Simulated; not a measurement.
# Mn3PdN (Pm-3m): convergence with smearing width

Aim: find how far smearing width must go before the results for Mn3PdN settle, at r2SCAN. This setting moves, with any that are tied to it; all else stays.

All numbers are computed with an electronic-structure code; they aren't measurements. Logs are shortened: lines on timing, memory, paths and dates and some standing lists are left out, and cuts for length are marked.

## (1) Starting point

Symmetry: Pm-3m, No. 221, cubic system. The conventional cell has a = 3.979 Å, b = 3.979 Å, c = 3.979 Å, α = 90.00°, β = 90.00°, γ = 90.00°. Pd (site symmetry m-3m) has 12 Mn at 2.81 Å as nearest neighbours. Mn (site symmetry 4/mmm) is surrounded by 2 N at 1.99 Å. N (site symmetry m-3m) has 6 Mn at 1.99 Å as nearest neighbours.

## (2) With smearing width 0.3 eV

File input.yaml:

```yaml
crystal:
  lattice:
    - [3.979, 0.0, 0.0]
    - [0.0, 3.979, 0.0]
    - [0.0, 0.0, 3.979]
  atoms:
    - { symbol: Pd, position: [0.0, 0.0, 0.0] }
    - { symbol: Mn, position: [0.5, 0.5, 0.0], spin: 4.0 }
    - { symbol: Mn, position: [0.5, 0.0, 0.5], spin: 4.0 }
    - { symbol: Mn, position: [0.0, 0.5, 0.5], spin: 4.0 }
    - { symbol: "N", position: [0.5, 0.5, 0.5] }
hamiltonian:
  xc: r2scan
  pseudopotentials: { kind: paw }
magnetization:
  spin_polarized: true
kpoints:
  mp_grid: { grid: [6, 6, 6] }
scf:
  occupations: { method: gaussian, width: 0.3 }
output:
  forces: true
  stress: true
  eigenvalues: true
```

Potentials or basis: built-in PAW.

Run with:

```
dft run input.yaml --threads 2 --pin off --max-ram 5632MiB --backend cpu --events-out ev --progress --plain --runs-dir out
```

It took 22 s on 2 threads of Intel Xeon Platinum 8488C (Sapphire Rapids), shared host; peak memory 0.64 GiB.

Results:

```yaml
Free_energy: -19085.0448 eV
Pressure: 1.6 GPa
Band_gap_on_the_k_mesh: none (metal or under the smearing width)
Net_moment: 11.25 μB per cell
Absolute_moment: 12.09 μB per cell
Site_moments: Pd +0.34; Mn +3.27; N -0.09 μB
```

## (3) With smearing width 0.2 eV

Changes to input.yaml since step 2:

```diff
@@ -19,3 +19,3 @@
 scf:
-  occupations: { method: gaussian, width: 0.3 }
+  occupations: { method: gaussian, width: 0.2 }
 output:
```

Potentials or basis: built-in PAW.

Run with:

```
dft run input.yaml --threads 2 --pin off --max-ram 5632MiB --backend cpu --events-out ev --progress --plain --runs-dir out
```

It took 19 s on 2 threads of Intel Xeon Platinum 8488C (Sapphire Rapids), shared host; peak memory 0.64 GiB.

Results:

| Quantity | Value |
| --- | --- |
| Free energy | -19085.0089 eV |
| Pressure | 1.4 GPa |
| Band gap on the k mesh | none (metal or under the smearing width) |
| Net moment | 11.21 μB per cell |
| Absolute moment | 12.07 μB per cell |
| Site moments | Pd +0.34; Mn +3.27; N -0.09 μB |

## (4) With smearing width 0.15 eV

Changes to input.yaml since step 3:

```diff
@@ -19,3 +19,3 @@
 scf:
-  occupations: { method: gaussian, width: 0.2 }
+  occupations: { method: gaussian, width: 0.15 }
 output:
```

Run with:

```
dft run input.yaml --threads 2 --pin off --max-ram 5632MiB --backend cpu --events-out ev --progress --plain --runs-dir out
```

Run time: 22 s. Hardware: 2 threads of Intel Xeon Platinum 8488C (Sapphire Rapids), shared host; peak memory 0.64 GiB.

What came out:

```
Free energy            : -19084.9955 eV
Pressure               : 1.3 GPa
Band gap on the k mesh : none (metal or under the smearing width)
Net moment             : 11.19 μB per cell
Absolute moment        : 12.07 μB per cell
Site moments           : Pd +0.33; Mn +3.27; N -0.09 μB
```

## (5) With smearing width 0.1 eV

Changes to input.yaml since step 4:

```diff
@@ -19,3 +19,3 @@
 scf:
-  occupations: { method: gaussian, width: 0.15 }
+  occupations: { method: gaussian, width: 0.1 }
 output:
```

Run with:

```
dft run input.yaml --threads 2 --pin off --max-ram 5632MiB --backend cpu --events-out ev --progress --plain --runs-dir out
```

Run time: 21 s. Hardware: 2 threads of Intel Xeon Platinum 8488C (Sapphire Rapids), shared host; peak memory 0.64 GiB.

What came out:

```
Free energy            : -19084.9860 eV
Pressure               : 1.2 GPa
Band gap on the k mesh : none (metal or under the smearing width)
Net moment             : 11.18 μB per cell
Absolute moment        : 12.07 μB per cell
Site moments           : Pd +0.34; Mn +3.26; N -0.10 μB
```

## (6) With smearing width 0.05 eV

Changes to input.yaml since step 5:

```diff
@@ -19,3 +19,3 @@
 scf:
-  occupations: { method: gaussian, width: 0.1 }
+  occupations: { method: gaussian, width: 0.05 }
 output:
```

Potentials or basis: built-in PAW.

Run with:

```
dft run input.yaml --threads 2 --pin off --max-ram 5632MiB --backend cpu --events-out ev --progress --plain --runs-dir out
```

It took 20 s on 2 threads of Intel Xeon Platinum 8488C (Sapphire Rapids), shared host; peak memory 0.63 GiB.

The run converged. Its results:

| Item | Value |
| --- | --- |
| Free energy | -19084.9818 eV |
| Pressure | 1.2 GPa |
| Band gap on the k mesh | none (metal or under the smearing width) |
| Net moment | 11.19 μB per cell |
| Absolute moment | 12.08 μB per cell |
| Site moments | Pd +0.34; Mn +3.27; N -0.09 μB |

## (7) With smearing width 0.025 eV

Changes to input.yaml since step 6:

```diff
@@ -19,3 +19,3 @@
 scf:
-  occupations: { method: gaussian, width: 0.05 }
+  occupations: { method: gaussian, width: 0.025 }
 output:
```

Run with:

```
dft run input.yaml --threads 2 --pin off --max-ram 5632MiB --backend cpu --events-out ev --progress --plain --runs-dir out
```

Wall time 23 s (2 threads of Intel Xeon Platinum 8488C (Sapphire Rapids), shared host); peak memory 0.63 GiB.

The run converged. Its results:

| Item | Value |
| --- | --- |
| Free energy | -19084.9811 eV |
| Pressure | 1.2 GPa |
| Band gap on the k mesh | none (metal or under the smearing width) |
| Net moment | 11.19 μB per cell |
| Absolute moment | 12.08 μB per cell |
| Site moments | Pd +0.34; Mn +3.27; N -0.09 μB |

## (8) With smearing width 0.01 eV

Changes to input.yaml since step 7:

```diff
@@ -19,3 +19,3 @@
 scf:
-  occupations: { method: gaussian, width: 0.025 }
+  occupations: { method: gaussian, width: 0.01 }
 output:
```

Run with:

```
dft run input.yaml --threads 2 --pin off --max-ram 5632MiB --backend cpu --events-out ev --progress --plain --runs-dir out
```

It took 23 s on 2 threads of Intel Xeon Platinum 8488C (Sapphire Rapids), shared host; peak memory 0.64 GiB.

It converged, with:

- Free energy: -19084.9808 eV
- Pressure: 1.2 GPa
- Band gap on the k mesh: none (metal or under the smearing width)
- Net moment: 11.19 μB per cell
- Absolute moment: 12.08 μB per cell
- Site moments: Pd +0.34; Mn +3.27; N -0.09 μB

## (9) With smearing width 0.005 eV

Changes to input.yaml since step 8:

```diff
@@ -19,3 +19,3 @@
 scf:
-  occupations: { method: gaussian, width: 0.01 }
+  occupations: { method: gaussian, width: 0.005 }
 output:
```

Potentials or basis: built-in PAW.

Run with:

```
dft run input.yaml --threads 2 --pin off --max-ram 5632MiB --backend cpu --events-out ev --progress --plain --runs-dir out
```

The program printed:

```text
Warning: RAYON_NUM_THREADS=2 ignored (pool sized by the plan → 2); use --threads N
Engine: dft, x86_64-unknown-linux-gnu
Pseudopotentials: kind: paw
Pseudopotential: Pd, paw, valence charge 18, recommended cutoff 500 eV (meta_gga), Pd.paw
Pseudopotential: Mn, paw, valence charge 15, recommended cutoff 500 eV (meta_gga), Mn.paw
Pseudopotential: N, paw, valence charge 5, recommended cutoff 500 eV (meta_gga), N.paw
Functional definition: r2SCAN
  parameter k0 = 0.174
  parameter k1 = 0.065
  parameter a1 = 4.9479
  exchange = r2scan_x(k0 = k0, k1 = k1, a1 = a1)
  correlation = r2scan_c
Crystal: 5 atoms, lattice volume = 62.997 Å³
Basis set: ecut = 500 eV, 1575 PW (Γ), exchange–correlation on 120×120×120 points (64 copies of the dense FFT grid, shifted against one another)
Bands: 48, of which v1, the nominal top of the filled ones, is band 34 counted from 1 (33 counted from 0)
Symmetry: 48 space group operations
Space group: Pm-3m (ITA 221), of the structure as read, at distance tolerance 4.0e-5 Å
[... 57 lines left out ...]
  E_nonlocal   = 1008.469048
  E_hartree    = 3118.906506
  E_xc         = -546.498600
  E_vxc        = -798.626689  (∫ρ·V_xc dr)
  E_paw        = -7841.919555  (= ΣΔE_a)
  E_vpaw       = -1325.482979  (= ΣTr[D̂ρ^β])
  E_aug_tail   = 0.000105  (compensation charges beyond the density's cutoff)
  E_vtau       = 55.518934  (kinetic-family band-sum trace: ∫τ·v_τ [+ j·A + Jᵃ·Aᵃ] dr)
  E_ewald      = -8727.002273
  E_core_change = -1.330781  (= ΣΔE_core)
  E_smearing   = -0.000084  (= −TS)
  E_closure    = 0.000000  (closes the sum)
  Σ components = -19084.980689   (vs F -19084.980689, Δ=0.00e0)
--- Forces (eV/Å), atoms counted from 1 ---
  atom   1  Pd    -0.00000000     0.00000000    -0.00000000
  atom   2  Mn     0.00000000     0.00000000     0.00000000
  atom   3  Mn     0.00000000    -0.00000000     0.00000000
  atom   4  Mn     0.00000000    -0.00000000     0.00000000
  atom   5  N      0.00000000     0.00000000     0.00000000
  max |Σ_I F_I| component: 1.49e-28 eV/Å
--- Stress (GPa, compression-positive) ---
        1.202556       0.000000       0.000000
        0.000000       1.202556       0.000000
        0.000000       0.000000       1.202556
  P = ⅓ Tr σ = 1.2026 GPa (12.026 kbar)
--- Band table (eV; the first three rows and the last of 40) ---
  k-point 0 ↑: bands = ["-70.8759", "-68.5319", "-68.5009", "-68.5009", "-36.1298", "-36.1298", "-36.1298", "-35.9562", "-35.9562", "-35.9562", "-35.9414", "-35.9414", "-35.9414", "-35.7251", "-35.7251", "-35.7251", "-1.5229", "9.4607", "10.9095", "10.9095", "11.1566", "11.1566", "11.1566", "11.3900", "11.3900", "11.3900", "12.8488", "12.8488", "12.8488", "13.9479", "13.9479", "14.4589", "14.4589", "14.4589", "14.5200", "14.8190", "14.8190", "15.2765", "15.2765", "15.2765", "17.6212", "20.9665", "20.9665", "20.9665", "23.5417", "23.5417", "27.2723", "27.2723"]
  k-point 1 ↑: bands = ["-70.8758", "-68.5301", "-68.5027", "-68.5009", "-36.1249", "-36.1249", "-36.1219", "-35.9578", "-35.9573", "-35.9573", "-35.9417", "-35.9417", "-35.9417", "-35.7333", "-35.7286", "-35.7286", "-1.4138", "9.5464", "10.6417", "10.7384", "10.7384", "11.0612", "11.1404", "11.2554", "11.7988", "11.7988", "12.7268", "12.9659", "12.9659", "13.9787", "13.9936", "14.4112", "14.4591", "14.5364", "14.5364", "14.7340", "14.9126", "14.9652", "14.9652", "15.2764", "17.8726", "19.8354", "21.3429", "21.3429", "23.5521", "24.8334", "26.5715", "26.9555"]
  k-point 2 ↑: bands = ["-70.8757", "-68.5254", "-68.5074", "-68.5008", "-36.1142", "-36.1142", "-36.1048", "-35.9643", "-35.9643", "-35.9613", "-35.9424", "-35.9382", "-35.9382", "-35.7505", "-35.7359", "-35.7359", "-1.1801", "8.9507", "10.3592", "10.3592", "10.7347", "11.4192", "11.4204", "11.5270", "12.2235", "12.2235", "12.4087", "13.1985", "13.1985", "13.7340", "14.1028", "14.1182", "14.2845", "14.2845", "14.4596", "14.5307", "14.5616", "14.7537", "14.7537", "15.2763", "18.0185", "19.1432", "22.0694", "22.0694", "23.5955", "25.5131", "26.3728", "26.3728"]
  k-point 19 ↓: bands = ["-70.3610", "-63.3112", "-63.3112", "-63.3112", "-35.2298", "-35.2298", "-35.2298", "-31.3054", "-31.0312", "-31.0312", "-30.7508", "-30.7508", "-30.7508", "-30.6147", "-30.6147", "-30.6147", "-0.1286", "8.9547", "8.9547", "8.9547", "12.9070", "12.9070", "12.9070", "13.2218", "13.8578", "13.8578", "15.6837", "15.6837", "15.6837", "17.7751", "17.7751", "17.7751", "18.1859", "18.1859", "18.1859", "18.9464", "18.9464", "19.8994", "19.8994", "19.8994", "21.1772", "21.1772", "21.1772", "23.1032", "25.8812", "26.9363", "26.9363", "26.9363"]
```

Run time: 22 s. Hardware: 2 threads of Intel Xeon Platinum 8488C (Sapphire Rapids), shared host; peak memory 0.64 GiB.

Results:

```
Free energy            : -19084.9807 eV
Pressure               : 1.2 GPa
Band gap on the k mesh : none (metal or under the smearing width)
Net moment             : 11.19 μB per cell
Absolute moment        : 12.08 μB per cell
Site moments           : Pd +0.34; Mn +3.27; N -0.09 μB
```

## (10) The series at a glance

```tsv
smearing width	energy less the tightest run, at zero smearing (meV/atom)	pressure (GPa)	absolute moment (μB)	SCF cycles	CPU time (s)	peak memory (GiB)
0.3 eV	-0.43	1.65	12.09	17	40	0.64
0.2 eV	0.38	1.38	12.07	17	35	0.64
0.15 eV	0.52	1.26	12.07	17	40	0.64
0.1 eV	0.32	1.19	12.07	17	39	0.64
0.05 eV	-0.06	1.21	12.08	16	37	0.63
0.025 eV	-0.03	1.20	12.08	17	41	0.63
0.01 eV	-0.01	1.20	12.08	17	41	0.64
0.005 eV	0.00	1.20	12.08	17	40	0.64
```

Against the tightest run, the energy stays within 1 meV/atom from 0.3 eV on; the pressure stays within 0.1 GPa from 0.15 eV on; the absolute moment stays within 0.02 μB from 0.3 eV on. Narrower smearing needs a denser k mesh, so at a fixed mesh the narrowest width isn't the most accurate. The tightest run that finished is the yardstick and may itself not be fully converged.

Caveats: the magnetic or orbital state may not be the lowest; only a ferromagnetic start was run, and an antiferromagnetic order may lie lower in energy; the PAW data sets come from PBE, with cores solved anew for the run's functional, which leaves a small shift of forces and pressure.
